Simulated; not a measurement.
# Structure search: one Ta₂C candidate

These are results of DFT PBE, scalar-relativistic, plane waves, PAW, not measurements. Cutoff 420 eV, Gaussian smearing, Γ-centred meshes. Cell and atoms relax first on a coarse mesh and then on a finer one. In between, the cell is made exact in the group found at 0.06 Å. In metals the finer mesh still leaves noise of several meV/atom or more. The steps can't lower the symmetry of their start. No spin polarisation.

The cell of Ta₂C is invented: random cell by space group and Wyckoff sites (P-1, No. 2). The dimensions are guesses.

```
Ta C
1.0
     3.70670    0.00000    0.00000
    -1.52154    3.64951    0.00000
    -0.55246   -1.44880    4.16763
Ta C
2 1
Direct
  0.50000 0.00000 0.50000
  0.00000 0.00000 0.00000
  0.50000 0.00000 0.00000
```

The zero of energy is the elements' standard structures at the same level; no fitted shifts are applied.

Task: Which structure results?

Result: The symmetry goes from P-1 (No. 2) to P4/mmm (No. 123). The volume per atom shrinks by 24.8 %, from 18.8 to 14.1 Å³. The shortest distance goes from 1.85 Å (Ta–C) to 2.17 Å (Ta–C). The energy falls by about 2.0 eV/atom (the start's value is from the coarse mesh). The end is written in a standard setting, so origin, axes and order of atoms can differ from the start's. Conventional cell: a = 3.074 Å, c = 4.483 Å. Ta on its first site has 2 C at 2.24 Å and 12 Ta at 3.07–3.12 Å; Ta on its second site has 4 C at 2.17 Å and 12 Ta at 3.07–3.12 Å; C is surrounded by 6 Ta at 2.17–2.24 Å.

```yaml
crystal:
  lattice:
    - [3.07412, 0.00000, 0.00000]
    - [0.00000, 3.07412, 0.00000]
    - [0.00000, 0.00000, 4.48348]
  atoms:
    - { symbol: Ta, position: [0.50000, 0.50000, 0.50000] }
    - { symbol: Ta, position: [0.00000, 0.00000, 0.00000] }
    - { symbol: C, position: [0.50000, 0.50000, 0.00000] }
```

Task: How does it come out in energy, and is it a metal?

Result: The energy over the elements is −0.36 eV/atom. The gap on the 16×16×10 mesh of the 3-atom cell is 0 eV (a metal).

The last run used Gaussian smearing of 0.10 eV. Spin–orbit coupling, which can matter for Ta, is left out. The reference form of C is held partly by dispersion forces, which this level lacks. A structure relaxed within its symmetry needn't be a true minimum. Another cell of Ta2C relaxed alike, in P-3m1 (a measured cell (COD)), lies 256 meV/atom lower, so this cell isn't the stable form at this level.

Wall-clock times with 3 atoms in the input, where recorded: PBE single point, 2.7 s; PBE cell relaxation (3 runs), 38 to 57 s each. They ran on one thread of Intel Xeon Platinum 8488C (Sapphire Rapids). Launch command: `dft run input.yaml --threads 1 --pin off --max-ram 2560MiB --backend cpu --events-out ev --progress --plain --runs-dir out`. Each time covers all that its run computed. The hosts were shared, so the times are rough. The program was a development build.
